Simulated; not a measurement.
**Ti3Al5: how settings move the results**

The task here is to estimate one member of a computed series from the others.

Method: DFT PBE, scalar-relativistic, plane waves, PAW for the base; runs at other levels say so in their headings and inputs.

### The starting structure

The structure is orthorhombic, space group Pmmm (No. 47). Conventional cell: a = 3.901 Å, b = 4.014 Å, c = 8.083 Å, α = 90.00°, β = 90.00°, γ = 90.00°. Around Ti (site symmetry mm2) lie 10 Al at 2.72 to 2.94 Å and 2 Ti at 2.90 Å. Ti (site symmetry mmm) has 8 Al at 2.80 Å and 4 Ti at 2.90 Å as nearest neighbours. Al (site symmetry mmm) has 4 Al at 2.76 Å and 8 Ti at 2.80 to 2.94 Å as nearest neighbours. Around Al (site symmetry mmm) lie 4 Ti at 2.76 Å and 8 Al at 2.80 to 2.85 Å. Al (site symmetry mmm) is surrounded by 4 Ti at 2.72 Å and 8 Al at 2.80 to 2.89 Å. Al (site symmetry mm2) is surrounded by 6 Al at 2.76 to 2.89 Å and 6 Ti at 2.80 Å.

Structure file:

```xyz
8
Lattice="3.9010 0.0000 0.0000 0.0000 4.0139 0.0000 0.0000 0.0000 8.0833" Properties=species:S:1:pos:R:3 pbc="T T T"
Ti    0.0000    2.0070    2.1426
Ti    0.0000    2.0070    5.9407
Ti    1.9505    2.0070    0.0000
Al    0.0000    0.0000    0.0000
Al    0.0000    0.0000    4.0416
Al    1.9505    2.0070    4.0416
Al    1.9505    0.0000    1.9580
Al    1.9505    0.0000    6.1252
```

The structure comes from the Materials Project (structure only); it is used as listed.

The first run:

The input, input.yaml:

```yaml
crystal:
  lattice:
    - [3.90101378, 0.0, 0.0]
    - [0.0, 4.01393894, 0.0]
    - [0.0, 0.0, 8.0832905]
  atoms:
    - { symbol: Ti, position: [0.0, 0.5, 0.26506523] }
    - { symbol: Ti, position: [0.0, 0.5, 0.73493477] }
    - { symbol: Ti, position: [0.5, 0.5, 0.0] }
    - { symbol: Al, position: [0.0, 0.0, 0.0] }
    - { symbol: Al, position: [0.0, 0.0, 0.5] }
    - { symbol: Al, position: [0.5, 0.5, 0.5] }
    - { symbol: Al, position: [0.5, 0.0, 0.24223368] }
    - { symbol: Al, position: [0.5, 0.0, 0.75776632] }
basis:
  ecutwfc: 420
kpoints:
  mp_grid: { grid: [6, 4, 2] }
hamiltonian:
  xc: pbe
scf:
  occupations: { method: gaussian, width: 0.1 }
output:
  forces: true
  stress: true
  eigenvalues: true
```

The run is started by

```sh
dft run input.yaml --threads 2 --pin off --max-ram 5120MiB --backend cpu --events-out ev --progress --plain --runs-dir out
```

Among the steps run: Probe: one point at the start; The base run, for reference; Functional: LDA; Functional: PBEsol; Functional set to r2SCAN.

One table of the session follows, with a row left open; its other results are not shown here.

```
functional  largest force (eV/Å)
       PBE                 0.015
       LDA                 0.101
    PBEsol                     ?
    r2SCAN                 0.012
```

Estimate the missing values for PBEsol.

**Answer.** largest force (eV/Å): 0.051. In the column «largest force (eV/Å)» it lies between PBE (0.015) and LDA (0.101).

Times: CPU seconds on a shared machine, a rough guide.
